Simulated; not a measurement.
**Li2Cr2O7: field gradients at two levels of theory**

Cell: a Materials Project structure (computed, not necessarily an observed phase).

```
CELL_PARAMETERS angstrom
3.69733 -4.09968 0.00000
3.69733 4.09968 0.00000
-3.66909 0.00000 9.25503
ATOMIC_POSITIONS crystal
Li 0.37864 0.72789 0.47897
Li 0.27211 0.62136 0.02103
Li 0.72789 0.37864 0.97897
Li 0.62136 0.27211 0.52103
Cr 0.17867 0.21238 0.20878
Cr 0.21238 0.17867 0.70878
Cr 0.78762 0.82133 0.29122
Cr 0.82133 0.78762 0.79122
O 0.28326 0.98274 0.11933
O 0.09755 0.40305 0.11155
O 0.39394 0.36480 0.35893
O 0.98274 0.28326 0.61933
O 0.90804 0.09196 0.25000
O 0.40305 0.09755 0.61155
O 0.36480 0.39394 0.85893
O 0.63520 0.60606 0.14107
O 0.59695 0.90245 0.38845
O 0.09196 0.90804 0.75000
O 0.01726 0.71674 0.38067
O 0.60606 0.63520 0.64107
O 0.90245 0.59695 0.88845
O 0.71674 0.01726 0.88067
```

Atoms are numbered from 1 in the order listed; like atoms form one site, named after its first atom.

First run. Computed with an electronic-structure code: DFT, PBE, plane waves and PAW, scalar-relativistic, 420 eV cutoff, Γ-centred 5×5×3 k-points, Fermi–Dirac smearing 0.02 eV.

| site | atom | V_zz (10²¹ V/m²) | η |
| --- | --- | --- | --- |
| Li | 1 | 0.057 | 0.88 |
| Cr | 5 | 3.85 | 0.33 |
| O9 | 9 | -4.07 | 0.49 |
| O10 | 10 | -4.23 | 0.83 |
| O11 | 11 | -4.01 | 0.70 |
| O13 | 13 | 6.16 | 0.39 |

Second run. The same atoms and settings, except that the functional is r2SCAN and the cutoff is 500 eV.

(1) What does the second run give?

Results:

(1) 

| site | atom | V_zz | η | change of V_zz |
| --- | --- | --- | --- | --- |
| Li | 1 | 0.055 | 0.81 | 0.00 |
| Cr | 5 | 3.40 | 0.35 | -0.45 |
| O9 | 9 | -4.41 | 0.40 | -0.34 |
| O10 | 10 | -4.53 | 0.86 | -0.30 |
| O11 | 11 | -4.40 | 0.69 | -0.39 |
| O13 | 13 | 6.49 | 0.41 | +0.33 |

The largest change of V_zz is on Cr, from 3.85 to 3.40. In per cent, |V_zz| changes by -12 on Cr, +5 to +10 on O (all sites that start above 0.5).

With these PAW files V_zz is typically within 2 to 3 % of all-electron values, but misses above 10 % occur on Li.
For the second run: The largest force is 0.5 eV/Å, so the atoms aren't at the calculated equilibrium and relaxing them would move these values.

Run times: of two timed runs behind this (inputs of 22 atoms), the shorter took 71 s of wall time and the longer 2.4 min, on one thread of Arm Neoverse V1. Launch command: `dft run input.yaml --threads 1 --pin off --max-ram 2560MiB --backend cpu --events-out ev --progress --plain --runs-dir out`. The hosts were shared with other jobs. The program was a development build.
